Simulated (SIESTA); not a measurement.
# LaSb under changes of volume

One of the cells (34.170 Å³/atom); the others are scaled copies at fixed shape and fractional positions:

```xyz
2
Lattice="0.0000 3.2450 3.2450 3.2450 0.0000 3.2450 3.2450 3.2450 0.0000" Properties=species:S:1:pos:R:3 pbc="T T T"
La    0.0000    0.0000    0.0000
Sb    3.2450    3.2450    3.2450
```

| Property | Result |
| --- | --- |
| Program | SIESTA 5.4.2 |
| Functional | PBE |
| Potentials or basis | PseudoDojo 0.4 standard (PBE files) |
| Basis | TZDP (energy shift 0.002 Ry; radii capped at 9.5 bohr) |
| Grid cutoff | 800 Ry |
| Energy shift | 0.002 Ry |
| k mesh | 7 × 7 × 7 |
| Occupations | fermi-dirac, width 0.05 eV |
| Spin | no spin polarisation |

| volume (Å³/atom) | energy over the lowest point (meV/atom) | pressure (GPa) |
| --- | --- | --- |
| 32.120 | 63.00 | 6.5 |
| 32.803 | 38.96 | 4.9 |
| 33.487 | 21.03 | 3.5 |
| 34.170 | 8.77 | 2.2 |
| 34.853 | 2.25 | 1.0 |
| 35.537 | 0.00 | 0.0 |
| 36.220 | ? | ? |

Q: What does the run at 36.220 Å³/atom give?

A: Energy over the lowest point 1.95 meV/atom; pressure -1.0 GPa.

Worked out: A Birch-Murnaghan fit of order 3 (a polynomial in V^(-2/3)) to the other rows has its minimum at 35.50 Å³/atom with B0 = V·E''(V) = 54 GPa and B' = 3.6. It gives 2.42 meV/atom at 36.220 Å³/atom, against the run's 1.95, and -dE/dV = -1.0 GPa, against -1.0.

Energies are extrapolated to zero smearing.

Caveats: semicore shells carry a single zeta, which can move pressures by several GPa and volumes by a few percent; the basis of atomic orbitals isn't converged, which shifts pressures, moduli and gaps.

Run times: 7 timed runs behind this (PBE single point; inputs of 2 atoms) took 1.7 to 2.2 min of wall time each (median 1.9 min), on one thread of Arm Neoverse V2. Launch command of the longest: `siesta LaSb.fdf > LaSb.out 2>&1`. The hosts were shared with other jobs, which can slow a run.
